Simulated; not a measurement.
**InTe: strain and displacement**

```
In Te
1.0
     0.00000    2.88500    2.88500
     2.88500    0.00000    2.88500
     2.88500    2.88500    0.00000
In Te
1 1
Cartesian
  0.0000 0.0000 0.0000
  2.8850 2.8850 2.8850
```

Atoms are numbered in the order listed.

Conventional cell: a = 5.770 Å, b = 5.770 Å, c = 5.770 Å, α = 90.00°, β = 90.00°, γ = 90.00°. In (atom 1) has 6 Te at 2.88 Å as nearest neighbours. Te (atom 2) is surrounded by 6 In at 2.88 Å.

The cell comes from COD entry 1537681, which wasn't checked; take it as a given geometry.

No spin–orbit coupling, which matters for the heavy atoms here.

The calculation used DFT, PBEsol, all-electron LAPW, scalar-relativistic.

Sampling and basis: a Γ-centred 10×10×10 k mesh, Fermi–Dirac smearing of 0.03 eV, basis error target 0.5 meV/atom, no spin polarisation.

The unchanged cell is at 15.62 GPa.

In a metal, stresses and small energies carry noise from the k mesh.

x, y and z are the Cartesian axes of the cell as listed; fractional coordinates follow a strain, and an engineering shear is twice the off-diagonal strain component.

Q: One change gave: energy change +2 meV/atom; stress change (xx, yy, zz, yz, xz, xy) -0.01, -0.01, -0.01, -0.38, -0.38, -0.38 GPa, compression positive. Which change was it?
A. equal xy, yz and zx engineering shear strains of +1 %
B. equal xy, yz and zx engineering shear strains of -1 %
C. equal xy, yz and zx engineering shear strains of +2 %
D. equal xy, yz and zx engineering shear strains of -2 %

A: C. For equal xy, yz and zx engineering shear strains of -2 %: energy change +2 meV/atom; stress change (xx, yy, zz, yz, xz, xy) -0.01, -0.01, -0.01, 0.32, 0.32, 0.32 GPa, compression positive. For equal xy, yz and zx engineering shear strains of -1 %: energy change under 1 meV/atom; stress change (xx, yy, zz, yz, xz, xy) 0.00, 0.00, 0.00, 0.18, 0.18, 0.18 GPa, compression positive. For equal xy, yz and zx engineering shear strains of +1 %: energy change under 1 meV/atom; stress change (xx, yy, zz, yz, xz, xy) 0.00, 0.00, 0.00, -0.20, -0.20, -0.20 GPa, compression positive.

Cost: 5 timed runs behind this (inputs of 2 atoms) took 25 to 37 s of wall time each (median 35 s), on one thread of Arm Neoverse V2 or Intel Xeon Platinum 8375C (Ice Lake). Launch command: `dft run input.yaml --threads 1 --pin off --max-ram 3072MiB --backend cpu --events-out ev --progress --plain --runs-dir out`. The hosts were shared with other jobs. The program was a development build.
